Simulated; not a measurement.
# LaP5

Computed with an electronic-structure code (plane waves, PAW, 420 eV cutoff): PBE, scalar-relativistic, no spin polarisation, 6×4×6 k-mesh, Gaussian smearing of 0.05 eV; PAW files: the program's generated set soft_2.

```cif
data_structure
_symmetry_space_group_name_H-M 'P2_1/m'
_symmetry_Int_Tables_number 11
_cell_length_a 4.9329
_cell_length_b 9.7192
_cell_length_c 5.6162
_cell_angle_alpha 90.000
_cell_angle_beta 105.470
_cell_angle_gamma 90.000
_cell_volume 259.51
loop_
_atom_site_label
_atom_site_type_symbol
_atom_site_symmetry_multiplicity
_atom_site_Wyckoff_symbol
_atom_site_fract_x
_atom_site_fract_y
_atom_site_fract_z
_atom_site_occupancy
La1 La 2 e 0.45087 0.25000 0.12404 1
P1 P 2 e 0.21413 0.25000 0.57140 1
P2 P 4 f 0.79489 0.04257 0.89043 1
P3 P 4 f 0.88091 0.09097 0.53750 1
```

The chain of runs began from a cell as deposited in COD, expanded in volume.

The cell above was scaled in volume, and shape and atoms were relaxed at each volume within its symmetry. Energies are counted from the cell above.

Cell and atoms are those of this level's equilibrium.

| V (Å³/atom) | ΔE (meV/atom) | P (GPa) |
| --- | --- | --- |
| 20.44 | 2.2 | 1.3 |
| 20.76 | 0.2 | 0.6 |
| 21.19 | -0.4 | 0.0 |
| 21.63 | 0.0 | 0.0 |
| 22.06 | 0.2 | -0.1 |
| 22.49 | 1.1 | -0.6 |
| 23.14 | 5.3 | -1.6 |
| 23.79 | 14.1 | -2.7 |

Can a bulk modulus be trusted from these points?

No. A third-order Birch–Murnaghan fit leaves a scatter of 0.45 meV/atom or an implausible B0′ (-17.9): the points don't lie on one smooth branch, as happens when the electronic, magnetic or structural state changes along the curve, or when mesh and smearing noise in a metal outweighs the curvature.

Scalar-relativistic only: spin–orbit splittings of the heavy atoms' levels are missing.

Wall times with 12 atoms in the input, where recorded: PBE single point, 68 s; PBE fixed-volume relaxation (7 runs), 99 s to 2.9 min each. They ran on 4 threads of Intel Xeon Platinum 8259CL (Skylake/Cascade Lake). Launch command: `dft run input.yaml --threads 4 --pin off --max-ram 8192MiB --backend cpu --events-out ev --progress --plain --runs-dir out`. The times give a sense of scale, and aren't a controlled comparison. The hosts were shared, so the times are rough. The program was a development build.
